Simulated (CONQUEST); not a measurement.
# LuAs (Fm-3m) in CONQUEST: notebook

The runs below take LuAs through single point, with PBE.

Program: CONQUEST 1.3. These are calculated values, not measurements. Logs are shortened: lines on timing, memory, paths and dates and some standing lists are left out, and cuts for length are marked.

### 1 The crystal as given

The structure is cubic, space group Fm-3m (No. 225). Conventional cell: a = 5.676 Å, b = 5.676 Å, c = 5.676 Å, α = 90.00°, β = 90.00°, γ = 90.00°. Lu (site symmetry m-3m) has 6 As at 2.84 Å as nearest neighbours. As (site symmetry m-3m) is surrounded by 6 Lu at 2.84 Å.

The cell is a database's computed one.

### 2 Single point, PBE

Contents of Conquest_input:

```
IO.Title LuAs
IO.Coordinates coords.dat
IO.FractionalAtomicCoords T
IO.Iprint 2
IO.Iprint_init 1
General.NumberOfSpecies 2
General.PseudopotentialType hamann
AtomMove.TypeOfRun static
AtomMove.FullStress T
Grid.GridCutoff 120
DM.SolutionMethod diagon
Diag.MPMesh T
Diag.GammaCentred T
Diag.MPMeshX 6
Diag.MPMeshY 6
Diag.MPMeshZ 4
Diag.kT 0.00183747
minE.SCTolerance 1e-6
SC.MaxIters 100
IO.AtomChargeOutput T
%block ChemicalSpeciesLabel
1 174.970 Lu
2 74.920 As
%endblock
```

Contents of coords.dat:

```
    7.5849975477     0.0000000000     0.0000000000
    0.0000000000     7.5849975477     0.0000000000
    0.0000000000     0.0000000000    10.7268064026
4
  0.0000000000   0.0000000000   0.5000000000 1 T T T
  0.5000000000   0.5000000000   0.0000000000 1 T T T
  0.0000000000   0.0000000000   0.0000000000 2 T T T
  0.5000000000   0.5000000000   0.5000000000 2 T T T
```

Potentials or basis: PseudoDojo NC PBE, SZP, grid cutoff 120 Ha.

On the command line:

```bash
OMP_NUM_THREADS=1 Conquest
```

Standard output:

```text
Simulation cell dimensions:     7.5850 a0 x     7.5850 a0 x    10.7268 a0

      Atomic coordinates (a0)
         Atom         X         Y         Z  Species
            1    0.0000    0.0000    5.3634        1
            2    3.7925    3.7925    0.0000        1
            3    0.0000    0.0000    0.0000        2
            4    3.7925    3.7925    5.3634        2

         Monkhorst-Pack mesh:   6 x   6 x   4 gamma-centred
        This calculation includes non-local pseudopotentials,
         with a maximum core radius of      9.02684318

    Job title: LuAs
    Job to be run: static calculation

[... 5 lines left out ...]
      Using Fermi-Dirac smearing

    Integration grid size:     40 x   40 x   60

    Integration grid spacing:  0.190 a0 x 0.190 a0 x 0.179 a0

    Number of species:  2
    --------------------------------------------------------
    |   #  mass (au)  Charge (e)  SF Rad (a0)  NSF  Label  |
    --------------------------------------------------------
    |   1    174.970      11.000        9.292   13  Lu     |
    |   2     74.920      15.000        7.206   14  As     |
    --------------------------------------------------------
          SCF tolerance:                 0.00000100
          SCF iterations:               100

    The functional used will be GGA PBE96

           radial cut-off to be used is taken to be max PAO cut-off radius for this species:    9.026843

           greatest ang. mom. for making density from PAOs:  2

           radial cut-off to be used is taken to be max PAO cut-off radius for this species:    6.962356

           greatest ang. mom. for making density from PAOs:  2
    Minimum blocs/proc is     1500. Maximum blocs/proc is     1500
    set_atom_dens: In set_atomic_density, electrons :      52.000000000000
 matrix_size & matrix_size_padH =           54          54

    Screened ion int: energy:    -224.370363945316 Ha

    new_SC_potl: Starting.  Tolerance:  0.10000E-05

    PulayMixSC: Starting Pulay mixing, A_up =  0.500 A_dn =  0.500
    PulayMixSC: Spin non-polarised calculation.
          Harris-Foulkes Energy            :      -305.866290740048839 Ha
          GroundState Energy (E-(1/2)TS)   :      -305.866315722878483 Ha
          Free Energy (E-TS)               :      -305.866340705708069 Ha
          DFT Total Energy                 :      -305.811927456247417 Ha
          Total number of electrons        :        51.999999999999318
    PulayMixSC: Pulay iteration     1 residual:              0.18366E-02
          Harris-Foulkes Energy            :      -305.840722299148297 Ha
          GroundState Energy (E-(1/2)TS)   :      -305.840825685481207 Ha
          Free Energy (E-TS)               :      -305.840929071814116 Ha
          DFT Total Energy                 :      -305.838891499297063 Ha
          Total number of electrons        :        52.000023823142968
    PulayMixSC: Pulay iteration     2 residual:              0.59281E-03
          Harris-Foulkes Energy            :      -305.839786396797024 Ha
          GroundState Energy (E-(1/2)TS)   :      -305.839886280102348 Ha
          Free Energy (E-TS)               :      -305.839986163407673 Ha
          DFT Total Energy                 :      -305.839696097918250 Ha
          Total number of electrons        :        52.000039323682230
    PulayMixSC: Pulay iteration     3 residual:              0.26149E-03
          Harris-Foulkes Energy            :      -305.839758342497817 Ha
          GroundState Energy (E-(1/2)TS)   :      -305.839858754323814 Ha
          Free Energy (E-TS)               :      -305.839959166149811 Ha
          DFT Total Energy                 :      -305.839755427308774 Ha
          Total number of electrons        :        52.000053559152583
    PulayMixSC: Pulay iteration     4 residual:              0.43471E-04
          Harris-Foulkes Energy            :      -305.839758211352319 Ha
          GroundState Energy (E-(1/2)TS)   :      -305.839858310679688 Ha
          Free Energy (E-TS)               :      -305.839958410007057 Ha
          DFT Total Energy                 :      -305.839757617629402 Ha
          Total number of electrons        :        52.000052079355918
    PulayMixSC: Pulay iteration     5 residual:              0.50077E-05
          Harris-Foulkes Energy            :      -305.839758044154905 Ha
          GroundState Energy (E-(1/2)TS)   :      -305.839858276928169 Ha
          Free Energy (E-TS)               :      -305.839958509701432 Ha
          DFT Total Energy                 :      -305.839758032044699 Ha
          Total number of electrons        :        52.000052524238669
    PulayMixSC: Pulay iteration     6 residual:              0.10117E-05
          Harris-Foulkes Energy            :      -305.839757536961372 Ha
          GroundState Energy (E-(1/2)TS)   :      -305.839857750326246 Ha
          Free Energy (E-TS)               :      -305.839957963691177 Ha
          DFT Total Energy                 :      -305.839757536972343 Ha
          Total number of electrons        :        52.000054128723498
    PulayMixSC: Pulay iteration     7 residual:              0.31686E-07
    PulayMixSC: Reached SCF tolerance of  0.31686E-07 after      7 iterations
      | Number of electrons      =        52.000054
      |* band energy as 2Tr[K.H] =       -59.149965894873262 Ha
      |  screened ion-ion energy =      -224.370363945315546 Ha
      |  Ha correction           =         0.348481992176393 Ha
      |  XC correction           =       -22.667910044636908 Ha
      | GS Energy as E-(1/2)TS   =      -305.839857750326246 Ha
      | Free Energy as E-TS      =      -305.839957963691177 Ha
      |* Harris-Foulkes energy   =      -305.839757536961372 Ha
      |* DFT total energy        =      -305.839757536972343 Ha
      |  estimated accuracy      =         0.000000000010971 Ha

    force: Forces on atoms (Ha/a0)
    force:  Atom   X              Y              Z
    force:     1  -0.0000000000  -0.0000000000  -0.0000000000
    force:     2   0.0000000000  -0.0000000000  -0.0000000000
    force:     3  -0.0000000000  -0.0000000000   0.0000000000
    force:     4  -0.0000000000  -0.0000000000  -0.0000000000

    force: Maximum force :        0.00000000(Ha/a0) on atom         2 in z direction
    force: Force Residual:        0.00000000 Ha/a0
    force: Total stress:         -1.04596671     0.00000000     0.00000000 GPa
                             0.00000000    -1.04596671     0.00000000
                             0.00000000     0.00000000    -0.92587135
    force: Average pressure:      1.00593492 GPa

    force: Finished force
    get_E_and_F: Change in energy during last step of electronic optimisation:  0.50719E-06

    BIBLIOGRAPHY: Please consider citing the following references in the conquest.bib file

    CONQUEST:         Bowler2002pt, Miyazaki2004, Nakata2020
    Basis:            Bowler2019
    DM:               Bowler:2006xr
    Pseudopotentials: Hamann2013, Bowler2019
    XC functional:    Perdew1996
```

Wall time 58 s (1 thread of Intel Xeon Platinum 8488C (Sapphire Rapids), shared host); peak memory 0.8 GiB.

Results:

- Free energy: -8322.3292 eV
- Pressure: 1.0 GPa
- Band gap on the k mesh: none (metal or under the smearing width)
- Mulliken charges: Lu +0.60; As -0.60 e

Caveat: the atomic basis is small; Mulliken charges move with the basis; the box holds several primitive cells, so bands are folded and the points are those of the box's own zone; the basis of atomic orbitals isn't converged, which shifts pressures, moduli and gaps; the run breaks the cell's symmetry a little.

### 3 Single point, PBE

Changes to Conquest_input since step 2:

```diff
@@ -13,5 +13,5 @@
 Diag.GammaCentred T
-Diag.MPMeshX 6
-Diag.MPMeshY 6
-Diag.MPMeshZ 4
+Diag.MPMeshX 7
+Diag.MPMeshY 7
+Diag.MPMeshZ 5
 Diag.kT 0.00183747
```

coords.dat is that of step 2.

Potentials or basis: PseudoDojo NC PBE, SZP, grid cutoff 120 Ha.

On the command line:

```bash
OMP_NUM_THREADS=1 Conquest
```

Standard output:

```text
Simulation cell dimensions:     7.5850 a0 x     7.5850 a0 x    10.7268 a0

      Atomic coordinates (a0)
         Atom         X         Y         Z  Species
            1    0.0000    0.0000    5.3634        1
            2    3.7925    3.7925    0.0000        1
            3    0.0000    0.0000    0.0000        2
            4    3.7925    3.7925    5.3634        2

         Monkhorst-Pack mesh:   7 x   7 x   5 gamma-centred
        This calculation includes non-local pseudopotentials,
         with a maximum core radius of      9.02684318

    Job title: LuAs
    Job to be run: static calculation

[... 5 lines left out ...]
      Using Fermi-Dirac smearing

    Integration grid size:     40 x   40 x   60

    Integration grid spacing:  0.190 a0 x 0.190 a0 x 0.179 a0

    Number of species:  2
    --------------------------------------------------------
    |   #  mass (au)  Charge (e)  SF Rad (a0)  NSF  Label  |
    --------------------------------------------------------
    |   1    174.970      11.000        9.292   13  Lu     |
    |   2     74.920      15.000        7.206   14  As     |
    --------------------------------------------------------
          SCF tolerance:                 0.00000100
          SCF iterations:               100

    The functional used will be GGA PBE96

           radial cut-off to be used is taken to be max PAO cut-off radius for this species:    9.026843

[... 31 lines left out ...]
          Total number of electrons        :        52.000038433933668
[... 4 lines left out ...]
          DFT Total Energy                 :      -305.839862398847572 Ha
          Total number of electrons        :        52.000052656461598
    PulayMixSC: Pulay iteration     4 residual:              0.42947E-04
          Harris-Foulkes Energy            :      -305.839865070274755 Ha
          GroundState Energy (E-(1/2)TS)   :      -305.839919564552531 Ha
          Free Energy (E-TS)               :      -305.839974058830308 Ha
          DFT Total Energy                 :      -305.839864653805080 Ha
          Total number of electrons        :        52.000054879852591
    PulayMixSC: Pulay iteration     5 residual:              0.41937E-05
          Harris-Foulkes Energy            :      -305.839864472734121 Ha
          GroundState Energy (E-(1/2)TS)   :      -305.839919177458569 Ha
          Free Energy (E-TS)               :      -305.839973882183017 Ha
          DFT Total Energy                 :      -305.839864463374113 Ha
          Total number of electrons        :        52.000055222704397
    PulayMixSC: Pulay iteration     6 residual:              0.93090E-06
    PulayMixSC: Reached SCF tolerance of  0.93090E-06 after      6 iterations
      | Number of electrons      =        52.000055
      |* band energy as 2Tr[K.H] =       -59.140637253305101 Ha
      |  screened ion-ion energy =      -224.370363945315546 Ha
      |  Ha correction           =         0.338807673092720 Ha
      |  XC correction           =       -22.667644526642892 Ha
      | GS Energy as E-(1/2)TS   =      -305.839919177458569 Ha
      | Free Energy as E-TS      =      -305.839973882183017 Ha
      |* Harris-Foulkes energy   =      -305.839864472734121 Ha
      |* DFT total energy        =      -305.839864463374113 Ha
      |  estimated accuracy      =        -0.000000009360008 Ha

    force: Forces on atoms (Ha/a0)
    force:  Atom   X              Y              Z
    force:     1  -0.0000000000  -0.0000000000  -0.0000000000
    force:     2  -0.0000000000   0.0000000000  -0.0000000000
    force:     3  -0.0000000000  -0.0000000000  -0.0000000000
    force:     4  -0.0000000000  -0.0000000000  -0.0000000000

    force: Maximum force :        0.00000000(Ha/a0) on atom         1 in z direction
    force: Force Residual:        0.00000000 Ha/a0
    force: Total stress:         -1.10199110     0.00000000     0.00000000 GPa
                             0.00000000    -1.10199110     0.00000000
                             0.00000000     0.00000000    -0.96835919
    force: Average pressure:      1.05744713 GPa

    force: Finished force
    get_E_and_F: Change in energy during last step of electronic optimisation:  0.59754E-06

    BIBLIOGRAPHY: Please consider citing the following references in the conquest.bib file

    CONQUEST:         Bowler2002pt, Miyazaki2004, Nakata2020
    Basis:            Bowler2019
    DM:               Bowler:2006xr
    Pseudopotentials: Hamann2013, Bowler2019
    XC functional:    Perdew1996
```

Run time: 49 s. Hardware: 1 thread of Intel Xeon Platinum 8488C (Sapphire Rapids), shared host; peak memory 0.8 GiB.

Results:

| Property | Result |
| --- | --- |
| Free energy | -8322.3297 eV |
| Pressure | 1.1 GPa |
| Band gap on the k mesh | none (metal or under the smearing width) |
| Mulliken charges | Lu +0.60; As -0.60 e |

Caveat: the atomic basis is small; Mulliken charges move with the basis; the basis of atomic orbitals isn't converged, which shifts pressures, moduli and gaps; the run breaks the cell's symmetry a little.

### 4 Single point, PBE

Changes to Conquest_input since step 3:

```diff
@@ -13,5 +13,5 @@
 Diag.GammaCentred T
-Diag.MPMeshX 7
-Diag.MPMeshY 7
-Diag.MPMeshZ 5
+Diag.MPMeshX 8
+Diag.MPMeshY 8
+Diag.MPMeshZ 6
 Diag.kT 0.00183747
```

coords.dat is that of step 3.

On the command line:

```bash
OMP_NUM_THREADS=1 Conquest
```

Run time: 67 s. Hardware: 1 thread of Intel Xeon Platinum 8488C (Sapphire Rapids), shared host; peak memory 0.8 GiB.

It converged, with:

```yaml
Free_energy: -8322.3277 eV
Pressure: 1.1 GPa
Band_gap_on_the_k_mesh: none (metal or under the smearing width)
Mulliken_charges: Lu +0.60; As -0.60 e
```

Caveat: the atomic basis is small; Mulliken charges move with the basis; the basis of atomic orbitals isn't converged, which shifts pressures, moduli and gaps; the run breaks the cell's symmetry a little. The run has no spin-orbit coupling, so splittings on Lu are missing.

### 5 Overview

| k mesh | gap on the mesh (eV) | pressure (GPa) |
| --- | --- | --- |
| 6 × 6 × 4 | none | 1.0 |
| 7 × 7 × 5 | none | 1.1 |
| 8 × 8 × 6 | none | 1.1 |

Alike in all rows: task single point; level PBE; potentials or basis PseudoDojo NC PBE, SZP, grid cutoff 120 Ha; no spin polarisation; cell as given; smearing fermi-dirac 0.05 eV.

Caveats: the atomic basis is small; the basis of atomic orbitals isn't converged, which shifts pressures, moduli and gaps; the run breaks the cell's symmetry a little; the box holds several primitive cells, so bands are folded and the points are those of the box's own zone (some runs).

Total energies depend on the potentials used, so only differences within one code and one set of settings carry meaning.
